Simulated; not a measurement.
An input (plane waves, PAW) for LaSF that has something wrong with it:

```yaml
crystal:
  lattice:
    - [4.0538015242, 0.0, 0.0]
    - [0.0, 4.0538015242, 0.0]
    - [0.0, 0.0, 6.9737200844]
  atoms:
    - { symbol: La, position: [0.5, 0.0, 0.2298950909] }
    - { symbol: La, position: [0.0, 0.5, 0.7701049091] }
    - { symbol: S, position: [0.5, 0.0, 0.6516369923] }
    - { symbol: S, position: [0.0, 0.5, 0.3483630077] }
    - { symbol: F, position: [0.0, 0.0, 0.0] }
    - { symbol: F, position: [0.5, 0.5, 0.0] }
basis:
  ecutwfc: 500
  ecutrho_ratio: 4
kpoints:
  mp_grid: { grid: [6, 6, 4] }
hamiltonian:
  xc: lda+u
scf:
  occupations: { method: gaussian, width: 0.05 }
  max_iter: 80
output:
  forces: true
  stress: true
```

Launched as:
```sh
dft run input.yaml --threads 4 --pin off --max-ram 8192MiB --backend cpu --events-out ev --progress --plain --runs-dir out
```

Problem. What is wrong with it?

Solution. An unknown functional. Against the sound input: hamiltonian.xc: "r2scan" → "lda+u" (the cap on iterations is only a precaution).

What the program printed:

```
Error: YAML parse error: error: line 19 column 7: hamiltonian.xc: unknown variant `lda+u`, expected one of `lda`, `lda-pw`, `pw92`, `pbe`, `pbesol`, `rpbe`, `revpbe`, `blyp`, `pbe0`, `revpbe0`, `b3lyp`, `b3lyp5`, `hse06`, `wpbeh`, `hiss`, `lc_wpbe`, `cam_b3lyp`, `hf`, `r2scan`, `r2scanh`, `r2scan0`, `r2scan50`
  --> <input>:19:7
   |
```

The input was refused before any iteration. It ran for 0.02 s on 4 threads of Arm Neoverse V1, on a shared host, peak memory 0.021 GiB. The run before the change (r²SCAN, 500 eV, 6×6×4 mesh) gave:

```tsv
run	P (GPa)	gap on the mesh (eV)	cell moment (μB)	largest force component (eV/Å)
sound	0.0	1.87	–	0.004
```

The chain of runs began from a cell as deposited in COD, expanded in volume.

Of that run: Kohn–Sham gaps of semilocal functionals lie under measured ones, often by a third or more.
